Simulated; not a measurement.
Does CdIn2Se4 in I-42m form from CdSe2 and InSe?

Plane-wave DFT with scalar-relativistic PAW potentials, cutoff 420 eV, Γ-centred meshes chosen by cell and gap, Gaussian smearing with energies taken to zero width. Every cell was relaxed (cell and atoms) in a run of its own, within the symmetry of its start. Functional: PBEsol.

The ternary relaxed to I-42m, 7 atoms in the computed cell, a = 5.768 Å, c = 11.768 Å; sites (symmetry × multiplicity) Cd -42m × 2, In -4.. × 4, Se ..m × 8.

Total energies hold large constants for each element; a whole number of eV per atom of each element is taken off below, which cancels in a balanced reaction.

| compound | lowest structure computed | structures tried | V (Å³/atom) | gap on mesh (eV) | E (eV per formula unit, common shift removed) |
| --- | --- | --- | --- | --- | --- |
| CdIn2Se4 | I-42m | 2 | 27.97 | 0.69 | -5.4773 |
| CdSe2 | Pa-3 | 1 | 24.02 | 0.56 | -1.4541 |
| InSe | R3m | 3 | 29.31 | 0.37 | -1.5803 |

Q: Balance the reaction and work out its energy at 0 K.

A: The balance is CdSe2 + 2 InSe → CdIn2Se4. ΔE = -0.863 eV per formula unit, -123 meV/atom, and the volume changes by 3.4 %. The ternary lies below these binaries, so it can form from them; whether it is stable also hangs on other ternaries and on other oxidation states, which this balance leaves out. Against the elements it is bound by 0.54 eV/atom, 4 times the size of this reaction energy: most of the binding is already in the binaries, and stability is decided by the small rest. A lower form of a binary that wasn't tried would raise the value, and a lower form of the ternary would lower it.

Each cell of InSe holds layers, and where no dispersion correction was added their binding is poorly described.

Cost: 6 timed runs behind this took 3.4 s to 7.9 min of wall time each (median 82 s), on 1 to 4 threads of various AMD EPYC and Arm Neoverse processors (where recorded). Launch command of the longest: `dft run input.yaml --threads 2 --pin off --max-ram 5120MiB --backend cpu --events-out ev --progress --plain --runs-dir out`. Some hosts were shared with other jobs. The program was a development build.
